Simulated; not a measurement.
**Be₂B: how the free axis answers a strain**

Be₂B, Fm-3m, a = 4.569 Å. The structure is a COD entry; whether it is the stable form wasn't checked. The program: PBE, PAW, 420 eV, Γ-centred 12×12×8 mesh on 6 atoms, Gaussian smearing 0.10 eV; no spin polarisation. Series: biaxial strain in the a-b plane, c and atoms relaxed; x is the strain in per cent. The axes a, b, c are those of the computed cell (3.231, 3.231, 4.569 Å), along [1 1 0], [-1 1 0], [0 0 1] of the cell named above. y is the change of c in per cent of 4.569 Å.

```
x (%) y (%)
 -6.0      ?
 -4.0   3.88
 -2.0   1.14
  0.0   0.00
  2.0  -0.86
  4.0  -1.70
  6.0  -2.68
```

Fit y = c1 x + c2 x² to the other rows, say what c1 measures, and predict the missing y.

Least squares on the rows shown. y = −0.6970 x + 0.04896 x². With no stress along c, c1 = −2C12/C11 = -0.697. With a term in x³ added, the coefficient of x becomes -0.5184, 26 % less, which shows how far this figure hangs on the form. At x = -6.0 the fit asked for gives 5.94 %. The run gave 5.83 %, so the fit is 0.11 % too high, within the rms miss on the fitted rows (0.34 %).

Wall time of the runs with 6 atoms in the input, where recorded: PBE single point, 4.8 s; PBE cell relaxation (6 runs), 25 to 41 s each. They ran on one thread (processor not recorded). Each time covers all that its run computed. The program was a development build.
